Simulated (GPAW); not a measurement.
# Ta (Im-3m) in GPAW: notebook

The runs below take Ta through equation of state, with PBE+D4, revTPSS, optB88-vdW.

All numbers are computed with GPAW 26.7.0; they aren't measurements. Logs are shortened: lines on timing, memory, paths and dates and some standing lists are left out, and cuts for length are marked. The log counts tension as positive stress, the text compression.

**The experiment to reproduce.**

“Pressure effects on the electronic structure and superconductivity of (TaNb)0.67(HfZrTi)0.33 high entropy alloy”, 2019, arxiv:1910.08312 quotes, for a bulk crystal of Ta: bulk modulus 194 GPa.

From “Refinement of the equation of state of tantalum”, 2004, arxiv:cond-mat/0403080, for a bulk crystal of Ta: bulk modulus 194 GPa.

The results are compared with them further down.

## 1. The structure

It takes space group Im-3m (No. 229, cubic). Conventional cell: a = 3.303 Å, b = 3.303 Å, c = 3.303 Å, α = 90.00°, β = 90.00°, γ = 90.00°. Ta (site symmetry m-3m) has 8 Ta at 2.86 Å as nearest neighbours.

## 2. Equation of state, PBE+D4

run.py

```python
from ase.calculators.mixing import SumCalculator
from ase.eos import EquationOfState
from ase.io import Trajectory, read
from ase.units import GPa
from dftd4.ase import DFTD4
from gpaw import GPAW, PW

atoms = read('Ta.xyz')

traj = Trajectory('eos.traj', 'w')
volumes, energies = [], []
for x in [0.94, 0.96, 0.98, 1.0, 1.02, 1.04, 1.06]:
    a = atoms.copy()
    a.set_cell(atoms.cell * x**(1 / 3), scale_atoms=True)
    calc = GPAW(mode=PW(600),
                xc='PBE',
                kpts={'size': (11, 11, 11), 'gamma': True},
                occupations={'name': 'fermi-dirac', 'width': 0.05},
                nbands=15,
                convergence={'density': 1e-05, 'energy': 1e-05},
                maxiter=150,
                txt=f'eos-{x:.2f}.txt')
    a.calc = SumCalculator([calc, DFTD4(method='pbe')])
    energies.append(a.get_potential_energy())
    volumes.append(a.get_volume())
    p = -a.get_stress()[:3].mean() / GPa
    calc.write(f'eos-{x:.2f}.gpw')
    traj.write(a)
    print(f'{x:.2f} {volumes[-1]:10.4f} A^3 {energies[-1]:14.6f} eV {p:9.3f} GPa', flush=True)

v0, e0, B = EquationOfState(volumes, energies, eos='birchmurnaghan').fit()
print(f'V0 = {v0:.4f} A^3, E0 = {e0:.6f} eV, B0 = {B / GPa:.2f} GPa')
```

Ta.xyz

```xyz
1
Lattice="-1.6512800000 1.6512800000 1.6512800000 1.6512800000 -1.6512800000 1.6512800000 1.6512800000 1.6512800000 -1.6512800000" Properties=species:S:1:pos:R:3 pbc="T T T"
Ta     0.0000000000      0.0000000000      0.0000000000
```

Potentials or basis: GPAW PAW data sets (gpaw-data 1.2.1), pw.

Run with:

```console
> OMP_NUM_THREADS=1 python run.py
```

Standard output:

```text
__  _  _
 | _ |_)|_||  |
 |__||  | ||/\| - 26.7.0

Input parameters:
  mode=PW(ecut=600.0),
  convergence={'density': 1e-05, 'energy': 1e-05},
  kpts=MonkhorstPack(size=(11, 11, 11), gamma=True),
  maxiter=150,
  nbands=15,
  occupations=Occupations(name='fermi-dirac', width=0.05),
  xc=XC(name='PBE')

Diagonalizing LCAO Hamiltonian
Converting LCAO to pw mode

       Ta

Atoms  # Å, Bohr magnetons
|   | symbol |        x |        y |        z |    initial magnetic moments |
|---|--------|----------|----------|----------|-----------------------------|
| 0 |     Ta | 0.000000 | 0.000000 | 0.000000 | ( 0.0000,  0.0000,  0.0000) |

Unit cell  # Å
| periodic |         x |         y |         z |  lengths |     angles |
|----------|-----------|-----------|-----------|----------|------------|
|      yes | -1.617571 |  1.617571 |  1.617571 | 2.801715 | 109.471221 |
|      yes |  1.617571 | -1.617571 |  1.617571 | 2.801715 | 109.471221 |
|      yes |  1.617571 |  1.617571 | -1.617571 | 2.801715 | 109.471221 |

Number of symmetries: 48
Symmetry operations  # r_c * U_cc + t_c -> r_c
|    | kind |            matrix            |
|----|------|------------------------------|
|  0 |  σ   |  1, 1, 1,  0, 0,-1,  0,-1, 0 |
|  1 |  C4  |  1, 1, 1,  0, 0,-1, -1, 0, 0 |
|  2 |  C2  |  1, 1, 1,  0,-1, 0,  0, 0,-1 |
|  3 |  S6  |  1, 1, 1,  0,-1, 0, -1, 0, 0 |
|  4 |  S6  |  1, 1, 1, -1, 0, 0,  0, 0,-1 |
|  5 |  C4  |  1, 1, 1, -1, 0, 0,  0,-1, 0 |
|  6 |  E   |  1, 0, 0,  0, 1, 0,  0, 0, 1 |
|  7 |  σ   |  1, 0, 0,  0, 1, 0, -1,-1,-1 |
|  8 |  σ   |  1, 0, 0,  0, 0, 1,  0, 1, 0 |
|  9 |  C3  |  1, 0, 0,  0, 0, 1, -1,-1,-1 |
| 10 |  C3  |  1, 0, 0, -1,-1,-1,  0, 1, 0 |
| 11 |  σ   |  1, 0, 0, -1,-1,-1,  0, 0, 1 |
| 12 |  σ   |  0, 1, 0,  1, 0, 0,  0, 0, 1 |
| 13 |  C2  |  0, 1, 0,  1, 0, 0, -1,-1,-1 |
| 14 |  C3  |  0, 1, 0,  0, 0, 1,  1, 0, 0 |
| 15 |  S4  |  0, 1, 0,  0, 0, 1, -1,-1,-1 |
| 16 |  S4  |  0, 1, 0, -1,-1,-1,  1, 0, 0 |
| 17 |  C3  |  0, 1, 0, -1,-1,-1,  0, 0, 1 |
| 18 |  C3  |  0, 0, 1,  1, 0, 0,  0, 1, 0 |
| 19 |  S4  |  0, 0, 1,  1, 0, 0, -1,-1,-1 |
| 20 |  σ   |  0, 0, 1,  0, 1, 0,  1, 0, 0 |
| 21 |  C3  |  0, 0, 1,  0, 1, 0, -1,-1,-1 |
| 22 |  C2  |  0, 0, 1, -1,-1,-1,  1, 0, 0 |
| 23 |  S4  |  0, 0, 1, -1,-1,-1,  0, 1, 0 |
| 24 |  C4  |  0, 0,-1,  1, 1, 1,  0,-1, 0 |
| 25 |  σ   |  0, 0,-1,  1, 1, 1, -1, 0, 0 |
| 26 |  S6  |  0, 0,-1,  0,-1, 0,  1, 1, 1 |
| 27 |  C2  |  0, 0,-1,  0,-1, 0, -1, 0, 0 |
| 28 |  C4  |  0, 0,-1, -1, 0, 0,  1, 1, 1 |
| 29 |  S6  |  0, 0,-1, -1, 0, 0,  0,-1, 0 |
| 30 |  S6  |  0,-1, 0,  1, 1, 1,  0, 0,-1 |
| 31 |  C4  |  0,-1, 0,  1, 1, 1, -1, 0, 0 |
| 32 |  C4  |  0,-1, 0,  0, 0,-1,  1, 1, 1 |
| 33 |  S6  |  0,-1, 0,  0, 0,-1, -1, 0, 0 |
| 34 |  σ   |  0,-1, 0, -1, 0, 0,  1, 1, 1 |
| 35 |  C2  |  0,-1, 0, -1, 0, 0,  0, 0,-1 |
| 36 |  C2  | -1, 0, 0,  1, 1, 1,  0, 0,-1 |
| 37 |  S6  | -1, 0, 0,  1, 1, 1,  0,-1, 0 |
| 38 |  S6  | -1, 0, 0,  0, 0,-1,  1, 1, 1 |
| 39 |  C2  | -1, 0, 0,  0, 0,-1,  0,-1, 0 |
| 40 |  C2  | -1, 0, 0,  0,-1, 0,  1, 1, 1 |
| 41 |  i   | -1, 0, 0,  0,-1, 0,  0, 0,-1 |
| 42 |  S4  | -1,-1,-1,  1, 0, 0,  0, 1, 0 |
| 43 |  C3  | -1,-1,-1,  1, 0, 0,  0, 0, 1 |
| 44 |  C3  | -1,-1,-1,  0, 1, 0,  1, 0, 0 |
| 45 |  σ   | -1,-1,-1,  0, 1, 0,  0, 0, 1 |
| 46 |  S4  | -1,-1,-1,  0, 0, 1,  1, 0, 0 |
| 47 |  C2  | -1,-1,-1,  0, 0, 1,  0, 1, 0 |

BZ-sampling:
  Number of BZ points: 1331
  Number of IBZ points: 56

  Monkhorst-Pack size: [11, 11, 11]
  Monkhorst-Pack shift: [0, 0, 0]

K-points  # in reciprocal-cell coordinates
|     |                                coordinates |     weight |
|-----|--------------------------------------------|------------|
|   0 | (  0.00000000,   0.00000000,   0.00000000) | 0.00075131 |
|   1 | (  0.09090909,   0.00000000,   0.00000000) | 0.00901578 |
|   2 | (  0.09090909,   0.09090909,  -0.09090909) | 0.00450789 |
|   3 | (  0.18181818,   0.00000000,  -0.09090909) | 0.01803156 |
|   4 | (  0.18181818,   0.00000000,   0.00000000) | 0.00901578 |
|   5 | (  0.18181818,   0.09090909,  -0.09090909) | 0.01803156 |
|   6 | (  0.18181818,   0.18181818,  -0.18181818) | 0.00450789 |
|   7 | (  0.27272727,  -0.09090909,  -0.09090909) | 0.00601052 |
|   8 | (  0.27272727,   0.00000000,  -0.09090909) | 0.03606311 |
|   9 | (  0.27272727,   0.00000000,   0.00000000) | 0.00901578 |
| ... |                                            |            |
|  55 | (  0.45454545,   0.45454545,   0.45454545) | 0.00601052 |

Plane wave coefficients: 577
Cutoff: 600.0 eV

Spin-components: 1 (collinear spins)
Bands:           15
Projectors:      6
Spin-degeneracy: 2
Datatype:        complex128

Parallelization:
  kpt:    1
  domain: 1
  band:   1

Density:
  Valence electrons: 13.0
  Components: 1
  Grid points: [16 16 16]
  Charge: 0.0  # |e|

Potential:
  Grid points: [16 16 16]

species:
  Ta:
    name:    Tantalum
    Z:       73.0
    valence: 13
    core:    60
    charge:  0.0  # [|e|]
    compensation charges:
      type: gauss
      rc: 0.42  # [Å]
      lmax: 2
    cutoffs:
      filter: 2.36  # [Å]
      core: 3.45  # [Å]
    projectors
    | kind |    occ | energy [eV] | rcut [Å] |
    |------|--------|-------------|----------|
    |   5s |  2.000 |     -72.790 |    1.365 |
    |   6s |  2.000 |      -5.429 |    1.365 |
    |   5p |  6.000 |     -39.427 |    1.349 |
    |   6p |  0.000 |      -1.396 |    1.349 |
    |   5d |  3.000 |      -3.603 |    1.307 |
    |    d |        |      23.609 |    1.307 |

    Using partial waves for Ta as LCAO basis

Reference energy: -424172.441401  # eV

eigensolver:
  PPCG
  Converge bands: occupied
  niter=2

density mixing:
  MSR1-Mixer
  Pratt-step length: 0.05
  Maximum mixing coefficient: 0.75
  Old densities: 10
  SVD Regularization: 0.005
  Good broyden scale: 1.0
  Trust region scale: 1.0
  Backstep threshold: 4.0
  History deletion threshold: 6.0
  Fourier metric: weight=20.0, sigma=0.015

occupation numbers:
  Fermi-Dirac:
    width: 0.0500  # eV

poisson solver:
  ecut: 4800.0  # eV

xc functional:
  name: PBE with 2 nearest neighbor stencil

convergence criteria:
- Maximum integral of absolute [dens]ity change: 1e-05 electrons / valence electron
- Maximum [total energy] change in last 3 cyles: 1e-05 eV / valence electron
- Maximum integral of absolute [eigenst]ate change: 4e-08 eV^2 / valence electron
maximum number of iterations: 150

SCF iterations
|iter     | |      energy | eigst |  dens |
|---------|-|-------------|-------|-------|
|iter:   1| |   -9.928175 | -0.08 |       |
|iter:   2| |   -9.905641 | -3.19 | -1.32 |
|iter:   3| |   -9.799258 | -2.13 | -1.36 |
|iter:   4| |   -9.804403 | -3.49 | -2.02 |
|iter:   5| |   -9.806045 | -4.43 | -2.40 |
|iter:   6| |   -9.806047 | -6.77 | -3.88 |
|iter:   7| |   -9.806048c| -7.70c| -4.25 |
|iter:   8| |   -9.806048c| -9.50c| -5.36c|

Converged in 8 steps
Energy contributions relative to reference atoms: (reference = -424172.441401)

Energy contributions:
  Kinetic:          15.839910
  Coulomb:         -14.967438
  Zero:             -0.253582
  External:          0.000000
  Xc:              -10.421948
  Entropy:          -0.005979
  Spinorbit:         0.000000
  ----------------------------
  Free energy:      -9.809037
  Extrapolated:     -9.806048

dipole moment: (-5.806386, -5.806386, -5.806386)  # |e|*Ang

Fermi level: 12.721
Eigenvalues  # (at kpt = [0.000, 0.000, 0.000])
| band index |      eig [eV] | occ [0-2] |
|------------|---------------|-----------|
|          0 |       -54.081 |     2.000 |
|          1 |       -20.140 |     2.000 |
|          2 |       -20.140 |     2.000 |
|          3 |       -20.140 |     2.000 |
|          4 |         4.635 |     2.000 |
|          5 |        13.459 |     0.000 |
|          6 |        13.459 |     0.000 |
|          7 |        13.459 |     0.000 |
|          8 |        16.920 |     0.000 |
|          9 |        16.920 |     0.000 |
|         10 |        27.859 |     0.000 |
|         11 |        27.859 |     0.000 |
|         12 |        27.859 |     0.000 |
|        ... |               |           |
|         14 |        39.724 |     0.000 |

No gap
No difference between direct/indirect transitions

Stress tensor  # eV/Ang^3
|         x |         y |         z |
|-----------|-----------|-----------|
| -0.109101 | -0.000000 | -0.000000 |
| -0.000000 | -0.109101 |  0.000000 |
| -0.000000 |  0.000000 | -0.109101 |

# Writing to eos-0.94.gpw (mode='')
```

Wall time 61 s (1 thread of Arm Neoverse V2, shared host); peak memory 0.18 GiB.

Results:

| Quantity | Value |
| --- | --- |
| Equilibrium volume | 18.02 Å³/atom |
| Bulk modulus | 201 GPa |
| Pressure derivative of the bulk modulus | 4.4 |

Energy against volume, from the lowest point:
```csv
volume (Å³/atom),energy (meV/atom)
16.930,46.02
17.290,19.79
17.650,4.82
18.010,0.00
18.371,4.20
18.731,16.55
19.091,36.28
```

Spin-orbit coupling is left out, which matters for the levels of Ta.

## 3. Equation of state, revTPSS

run.py: that of step 2 with these lines changed.

```diff
@@ -1,2 +1 @@
-from ase.calculators.mixing import SumCalculator
 from ase.eos import EquationOfState
@@ -4,6 +3,5 @@
 from ase.units import GPa
-from dftd4.ase import DFTD4
 from gpaw import GPAW, PW
 
-atoms = read('Ta.xyz')
+atoms = read('POSCAR')
 
@@ -15,3 +13,3 @@
     calc = GPAW(mode=PW(600),
-                xc='PBE',
+                xc='MGGA_X_REVTPSS+MGGA_C_REVTPSS',
                 kpts={'size': (11, 11, 11), 'gamma': True},
@@ -20,6 +18,7 @@
                 convergence={'density': 1e-05, 'energy': 1e-05},
+                eigensolver='davidson',
                 maxiter=150,
                 txt=f'eos-{x:.2f}.txt')
-    a.calc = SumCalculator([calc, DFTD4(method='pbe')])
-    energies.append(a.get_potential_energy())
+    a.calc = calc
+    energies.append(a.get_potential_energy(force_consistent=True))
     volumes.append(a.get_volume())
```

POSCAR

```
Ta
1.0
   -1.6512800000      1.6512800000      1.6512800000
    1.6512800000     -1.6512800000      1.6512800000
    1.6512800000      1.6512800000     -1.6512800000
Ta
1
Direct
    0.0000000000      0.0000000000      0.0000000000
```

Potentials or basis: GPAW PAW data sets (gpaw-data 1.2.1), pw.

Run with:

```console
> OMP_NUM_THREADS=1 python run.py
```

Standard output:

```text
__  _  _
 | _ |_)|_||  |
 |__||  | ||/\| - 26.7.0

Input parameters:
  mode=PW(ecut=600.0),
  convergence={'density': 1e-05, 'energy': 1e-05},
  eigensolver=Davidson(niter=2),
  kpts=MonkhorstPack(size=(11, 11, 11), gamma=True),
  maxiter=150,
  nbands=15,
  occupations=Occupations(name='fermi-dirac', width=0.05),
  xc=XC(name='MGGA_X_REVTPSS+MGGA_C_REVTPSS')

Diagonalizing LCAO Hamiltonian
Converting LCAO to pw mode

       Ta

Atoms  # Å, Bohr magnetons
|   | symbol |        x |        y |        z |    initial magnetic moments |
|---|--------|----------|----------|----------|-----------------------------|
| 0 |     Ta | 0.000000 | 0.000000 | 0.000000 | ( 0.0000,  0.0000,  0.0000) |

Unit cell  # Å
| periodic |         x |         y |         z |  lengths |     angles |
|----------|-----------|-----------|-----------|----------|------------|
|      yes | -1.628963 |  1.628963 |  1.628963 | 2.821446 | 109.471221 |
|      yes |  1.628963 | -1.628963 |  1.628963 | 2.821446 | 109.471221 |
|      yes |  1.628963 |  1.628963 | -1.628963 | 2.821446 | 109.471221 |

Number of symmetries: 48
Symmetry operations  # r_c * U_cc + t_c -> r_c
|    | kind |            matrix            |
|----|------|------------------------------|
|  0 |  σ   |  1, 1, 1,  0, 0,-1,  0,-1, 0 |
|  1 |  C4  |  1, 1, 1,  0, 0,-1, -1, 0, 0 |
|  2 |  C2  |  1, 1, 1,  0,-1, 0,  0, 0,-1 |
|  3 |  S6  |  1, 1, 1,  0,-1, 0, -1, 0, 0 |
|  4 |  S6  |  1, 1, 1, -1, 0, 0,  0, 0,-1 |
|  5 |  C4  |  1, 1, 1, -1, 0, 0,  0,-1, 0 |
|  6 |  E   |  1, 0, 0,  0, 1, 0,  0, 0, 1 |
|  7 |  σ   |  1, 0, 0,  0, 1, 0, -1,-1,-1 |
|  8 |  σ   |  1, 0, 0,  0, 0, 1,  0, 1, 0 |
[... 150 lines left out ...]
|iter:   1| |  106.862418 | +1.59 |       |
|iter:   2| |   40.281957 | +0.19 | -0.96 |
|iter:   3| |   40.133199 | -1.83 | -1.25 |
|iter:   4| |   32.612263 | -0.17 | -1.25 |
|iter:   5| |   40.197549 | -0.67 | -0.57 |
|iter:   6| |   40.240970 | -2.55 | -1.43 |
|iter:   7| |   40.277837 | -3.41 | -1.53 |
|iter:   8| |   40.312772 | -3.32 | -1.62 |
|iter:   9| |   40.322988 | -4.05 | -1.80 |
|iter:  10| |   40.326313 | -4.89 | -1.90 |
|iter:  11| |   40.332626 | -4.36 | -1.94 |
|iter:  12| |   40.343000 | -3.44 | -2.04 |
|iter:  13| |   40.343765 | -4.21 | -2.62 |
|iter:  14| |   40.343746 | -6.12 | -3.65 |
|iter:  15| |   40.343745c| -7.89c| -4.26 |
|iter:  16| |   40.343745c| -8.82c| -4.70 |
|iter:  17| |   40.343745c|-10.13c| -5.55c|

Converged in 17 steps
Energy contributions relative to reference atoms: (reference = -424172.441401)

Energy contributions:
  Kinetic:          10.315999
  Coulomb:         -10.156946
  Zero:             -0.162997
  External:          0.000000
  Xc:               40.350880
  Entropy:          -0.006381
  Spinorbit:         0.000000
  ----------------------------
  Free energy:      40.340554
  Extrapolated:     40.343745

dipole moment: (-5.849821, -5.849821, -5.849821)  # |e|*Ang

Fermi level: 12.299
Eigenvalues  # (at kpt = [0.000, 0.000, 0.000])
| band index |      eig [eV] | occ [0-2] |
|------------|---------------|-----------|
|          0 |       -54.937 |     2.000 |
|          1 |       -20.917 |     2.000 |
|          2 |       -20.917 |     2.000 |
|          3 |       -20.917 |     2.000 |
|          4 |         4.335 |     2.000 |
|          5 |        13.056 |     0.000 |
|          6 |        13.056 |     0.000 |
|          7 |        13.056 |     0.000 |
|          8 |        16.432 |     0.000 |
|          9 |        16.432 |     0.000 |
|         10 |        27.185 |     0.000 |
|         11 |        27.185 |     0.000 |
|         12 |        27.185 |     0.000 |
|        ... |               |           |
|         14 |        38.961 |     0.000 |

No gap
No difference between direct/indirect transitions

Stress tensor  # eV/Ang^3
|         x |         y |         z |
|-----------|-----------|-----------|
| -0.033522 |  0.000000 | -0.000000 |
|  0.000000 | -0.033522 | -0.000000 |
| -0.000000 | -0.000000 | -0.033522 |

# Writing to eos-0.96.gpw (mode='')
```

eos-1.00.txt:

```text
SCF iterations
|iter     | |      energy | eigst |  dens |
|---------|-|-------------|-------|-------|
|iter:   1| |  111.298524 | +1.78 |       |
|iter:   2| |   40.261348 | +0.19 | -0.91 |
|iter:   3| |   40.096315 | -1.82 | -1.22 |
|iter:   4| |   40.306964 | -1.45 | -1.22 |
|iter:   5| |   40.263972 | -2.83 | -1.69 |
[... 44 lines left out ...]
|         11 |        26.403 |     0.000 |
|         12 |        26.403 |     0.000 |
|        ... |               |           |
|         14 |        39.186 |     0.000 |

No gap
No difference between direct/indirect transitions

Stress tensor  # eV/Ang^3
|         x |         y |         z |
|-----------|-----------|-----------|
|  0.021288 | -0.000000 |  0.000000 |
| -0.000000 |  0.021288 | -0.000000 |
|  0.000000 | -0.000000 |  0.021288 |

# Writing to eos-1.00.gpw (mode='')
```

Run time: 4.7 min. Hardware: 1 thread of Arm Neoverse V2, shared host; peak memory 0.76 GiB.

Results:

* Equilibrium volume: 17.71 Å³/atom (rough: see the caveat)
* Bulk modulus: 211 GPa (rough)

Energy against volume, from the lowest point:
| volume (Å³/atom) | energy (meV/atom) |
| --- | --- |
| 16.930 | 24.59 |
| 17.290 | 6.73 |
| 17.650 | 0.00 |
| 18.010 | 3.06 |
| 18.371 | 14.94 |
| 18.731 | 34.78 |
| 19.091 | 61.82 |

Caveat: the PAW data sets were made with another functional, which shifts forces and pressure a little.

## 4. Equation of state, optB88-vdW

run.py: that of step 3 with these lines changed.

```diff
@@ -5,3 +5,3 @@
 
-atoms = read('POSCAR')
+atoms = read('Ta.xyz')
 
@@ -13,3 +13,3 @@
     calc = GPAW(mode=PW(600),
-                xc='MGGA_X_REVTPSS+MGGA_C_REVTPSS',
+                xc={'name': 'optB88-vdW', 'backend': 'libvdwxc'},
                 kpts={'size': (11, 11, 11), 'gamma': True},
@@ -18,4 +18,4 @@
                 convergence={'density': 1e-05, 'energy': 1e-05},
-                eigensolver='davidson',
                 maxiter=150,
+                legacy_gpaw=True,
                 txt=f'eos-{x:.2f}.txt')
@@ -24,6 +24,5 @@
     volumes.append(a.get_volume())
-    p = -a.get_stress()[:3].mean() / GPa
     calc.write(f'eos-{x:.2f}.gpw')
     traj.write(a)
-    print(f'{x:.2f} {volumes[-1]:10.4f} A^3 {energies[-1]:14.6f} eV {p:9.3f} GPa', flush=True)
+    print(f'{x:.2f} {volumes[-1]:10.4f} A^3 {energies[-1]:14.6f} eV', flush=True)
```

Ta.xyz is that of step 2.

Run with:

```console
> OMP_NUM_THREADS=1 python run.py
```

It took 53 s on 1 thread of Arm Neoverse V2, shared host; peak memory 0.17 GiB.

The run converged. Its results:

```
Equilibrium volume                      : 18.41 Å³/atom
Bulk modulus                            : 196 GPa
Pressure derivative of the bulk modulus : 4.2 (rough: it moves with the points fitted)
```

Energy against volume, from the lowest point:
```tsv
volume (Å³/atom)	energy (meV/atom)
16.930	83.72
17.290	46.20
17.650	20.27
18.010	5.31
18.371	0.00
18.731	3.38
19.091	14.60
```

Caveat: the PAW data sets were made with another functional, which shifts forces and pressure a little. The run has no spin-orbit coupling, so splittings on Ta are missing.

## 5. Overview

```tsv
level	eigensolver	older calculator (legacy_gpaw)	V0 of scaled cells (Å³/atom)	B0 (GPa)
PBE+D4	-	-	18.02	201
revTPSS	davidson	-	-	-
optB88-vdW	-	yes	18.41	196
```

Alike in all rows: task equation of state; potentials or basis GPAW PAW data sets (gpaw-data 1.2.1), pw; no spin polarisation; cell as given; k mesh 11 × 11 × 11; cutoff (eV) 600; smearing fermi-dirac 0.05 eV.

Caveats: the PAW data sets were made with another functional, which shifts forces and pressure a little (some runs).

Total energies depend on the potentials used, so only differences within one code and one set of settings carry meaning.

## 6. How close it comes

Step 2. Against the measured bulk modulus of Ta, 194 GPa (quoted in “Pressure effects on the electronic structure and superconductivity of (TaNb)0.67(HfZrTi)0.33 high entropy alloy”, 2019, arxiv:1910.08312), the calculated 201 GPa is off by +3.8 %. The fit is for a static lattice scaled at fixed shape and fixed fractional positions.

Step 4. Against the measured bulk modulus of Ta, 194 GPa (quoted in “Refinement of the equation of state of tantalum”, 2004, arxiv:cond-mat/0403080), the calculated 196 GPa is off by +1.2 %. The fit is for a static lattice scaled at fixed shape and fixed fractional positions.
